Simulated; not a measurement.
The cell is COD entry 9008724, as deposited and not checked against the literature; nothing was relaxed. The listed cell was then made from it by scaling, straining or moving an atom.

An input for SnSb: DFT, PBE, PAW with the program's default frozen-core files, scalar-relativistic.

```yaml
crystal:
  lattice:
    - [0.0, 3.0903317273, 3.0903317273]
    - [3.0903317273, 0.0, 3.0903317273]
    - [3.0903317273, 3.0903317273, 0.0]
  atoms:
    - { symbol: Sn, position: [0.0, 0.0, 0.0] }
    - { symbol: Sb, position: [0.5, 0.5, 0.5] }
kpoints:
  mp_grid: { grid: [10, 10, 10] }
scf:
  occupations: { method: fermi_dirac, width: 0.05 }
hamiltonian:
  xc: pbe
  pseudopotentials: { kind: paw }
output:
  forces: true
  stress: true
  eigenvalues: true
  efg: { contact_densities: true }
```

The results part of the log:

```
SCF 1 converged in 6 iterations: F = -12508.686853 eV  dr2 = 9.35e-8
  greatest PAW one-centre occupation: 0.996 electrons in one spin orbital (limit 2), on the Sb atom at site 1 (counted from 0), in its partial waves of l = 2
SCF converged after 6 iterations
Free energy (F): -12508.686853 eV
Harris-Foulkes:  -12508.686853 eV  (|F-HF|=5.78e-8)
Internal energy: -12508.674976 eV  (E = F + TS)
E sigma→0 (E₀):  -12508.680915 eV
Entropy (-TS):   -0.011877 eV (-5.939 meV/atom)
Fermi energy:    9.687125 eV
--- Per-component energies (eV) ---
  E_band       = -262.869259
  E_kinetic    = 392.912397
  E_local      = -2490.937096  (includes V_loc(G=0)·N_el)
  E_nonlocal   = 330.021559
  E_hartree    = 1273.495375
  E_xc         = -520.723237
  E_vxc        = -191.923803  (∫ρ·V_xc dr)
  E_paw        = -8711.774495  (= ΣΔE_a)
  E_vpaw       = -849.932808  (= ΣTr[D̂ρ^β])
  E_aug_tail   = -0.000002  (compensation charges beyond the density's cutoff)
  E_ewald      = -2781.669477
  E_smearing   = -0.011877  (= −TS)
  E_closure    = -0.000000  (closes the sum)
  Σ components = -12508.686853   (vs F -12508.686853, Δ=0.00e0)
--- Forces (eV/Å), atoms counted from 1 ---
  atom   1  Sn    -0.00000000     0.00000000    -0.00000000
  atom   2  Sb     0.00000000    -0.00000000    -0.00000000
  max |Σ_I F_I| component: 7.06e-29 eV/Å
--- Stress (GPa, compression-positive) ---
        0.300830       0.000000      -0.000000
        0.000000       0.300830      -0.000000
        0.000000      -0.000000       0.300830
  P = ⅓ Tr σ = 0.3008 GPa (3.008 kbar)
--- PAW observables at the nuclei: V_zz in 10²¹ V/m², potentials from the cell's mean, atoms counted from 1 ---
  atom   1  Sn V_zz =    -0.000000   η = 0.0000   by run symmetry: forbidden
            electrostatic potential = -8173.250107 V   contact ρ = 1236413.104314 e/Å³
  atom   2  Sb V_zz =    -0.000000   η = 0.0000   by run symmetry: forbidden
            electrostatic potential = -8409.993384 V   contact ρ = 1350104.921758 e/Å³
--- Band table (eV; the first three rows and the last of 47) ---
  k-point 0: bands = ["-19.0697", "-19.0697", "-19.0597", "-19.0597", "-19.0597", "-11.7054", "-11.7054", "-11.6968", "-11.6968", "-11.6968", "-1.8328", "7.1400", "8.9485", "8.9485", "8.9485", "14.2041", "14.2041", "14.2041", "15.1500"]
  k-point 1: bands = ["-19.0695", "-19.0695", "-19.0596", "-19.0595", "-19.0595", "-11.7064", "-11.7064", "-11.6967", "-11.6962", "-11.6962", "-1.7232", "6.3649", "8.9639", "8.9639", "9.4908", "13.6619", "13.6619", "13.7870", "15.0134"]
  k-point 2: bands = ["-19.0690", "-19.0690", "-19.0592", "-19.0587", "-19.0587", "-11.7092", "-11.7092", "-11.6965", "-11.6944", "-11.6944", "-1.3972", "5.0233", "9.0265", "9.0265", "10.1388", "12.6710", "12.6710", "12.9893", "15.2390"]
  k-point 46: bands = ["-19.0701", "-19.0671", "-19.0589", "-19.0568", "-19.0545", "-11.7240", "-11.7080", "-11.6960", "-11.6904", "-11.6837", "0.9301", "2.9200", "5.2952", "5.9233", "9.8164", "12.3357", "14.4397", "16.4223", "17.0283"]
```

Time and hardware: the run behind this (2 atoms in its input) needed 4.4 s (wall time) on one thread (processor not recorded). The program was a development build.
